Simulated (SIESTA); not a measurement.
ScCu:

```
Cu Sc
1.0
     3.25600    0.00000    0.00000
     0.00000    3.25600    0.00000
     0.00000    0.00000    3.25600
Cu Sc
1 1
Direct
  0.00000 0.00000 0.00000
  0.50000 0.50000 0.50000
```

* Program: SIESTA 5.4.2
* Task: single point
* Functional: PBE
* Potentials or basis: PseudoDojo 0.4 standard (PBE files)
* Basis: DZP (energy shift 0.002 Ry; radii capped at 9.5 bohr)
* Grid cutoff: 800 Ry
* Energy shift: 0.002 Ry
* k mesh: 8 × 8 × 8
* Occupations: fermi-dirac, width 0.05 eV
* Spin: no spin polarisation

On this cell: pressure -0.1 GPa; largest force zero by symmetry; band gap on the k mesh none (metal or under the smearing width).

The same run follows on a disturbed copy (atoms moved at random, drawn with an rms of 0.05 Å):

```
Cu Sc
1.0
     3.25600    0.00000    0.00000
     0.00000    3.25600    0.00000
     0.00000    0.00000    3.25600
Cu Sc
1 1
Direct
  0.98844 0.99976 0.99453
  0.48719 0.49766 0.50036
```

Task: What does the disturbed cell give?

Result: The energy (extrapolated to zero smearing) moves by +0.4 meV/atom; pressure 0.0 GPa; largest force 0.075 eV/Å; band gap on the k mesh none (metal or under the smearing width).

Forces in eV/Å, atoms in the order of the input:
```
Cu  -0.014 -0.024  0.069
Sc   0.015  0.024 -0.069
```

Caveats: semicore shells carry a single zeta, which can move pressures by several GPa and volumes by a few percent; the basis of atomic orbitals isn't converged, which shifts pressures, moduli and gaps.

Two timed runs behind this (PBE single point; inputs of 2 atoms) took 2.5 min of wall time each, on one thread of Arm Neoverse V2. Launch command of the longer: `siesta ScCu.fdf > ScCu.out 2>&1`. The hosts were shared, so the times are rough.
